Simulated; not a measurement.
**From TaC to ZrC**

```yaml
crystal:
  lattice:
    - [0.00000, 2.23135, 2.23135]
    - [2.23135, 0.00000, 2.23135]
    - [2.23135, 2.23135, 0.00000]
  atoms:
    - { symbol: Ta, position: [0.00000, 0.00000, 0.00000] }
    - { symbol: C, position: [0.50000, 0.50000, 0.50000] }
```

Method: PBE, PAW datasets, plane waves to 420 eV, 13×13×13 Γ-centred mesh, fermi-dirac occupations of width 0.100 eV. Spin: none. Single points at fixed atoms.

Now every Ta is replaced by Zr on the same fractional sites, and the cell goes from 11.11 to 13.20 Å³ an atom (a = 3.342 Å, b = 3.342 Å, c = 3.342 Å, α = 60.00°, β = 60.00°, γ = 60.00°; 12×12×12 Γ-centred mesh, fermi-dirac occupations of width 0.032 eV).

Question: How do gap, charges, pressure and binding respond?

Answer: The runs give:

| quantity | TaC | ZrC |
| --- | --- | --- |
| pressure (GPa) | 2.9 | -2.4 |
| formation energy (eV/atom) | -0.597 | -0.856 |

Mean Bader charges in e: Ta +1.91 becomes Zr +1.90; C -1.91 → -1.90. Zr is less electronegative than Ta (Pauling 1.33 against 1.50), and the charges barely move, though the count of outer electrons changes by -1 a site. Neither shows a clear gap on its mesh. At these unrelaxed cells the formation energy of ZrC is the lower, by 0.26 eV an atom.

Origins: TaC, a database entry at a slightly scaled volume; ZrC, a database entry at a slightly scaled volume.

Caveats: atoms and cells are not relaxed; pressure is positive in compression; a dash marks a value that doesn't apply or isn't given.

Cost: of two timed runs behind this (inputs of 2 atoms), the shorter took 11 s of wall time and the longer 29 s, on one thread (processor not recorded). The program was a development build.
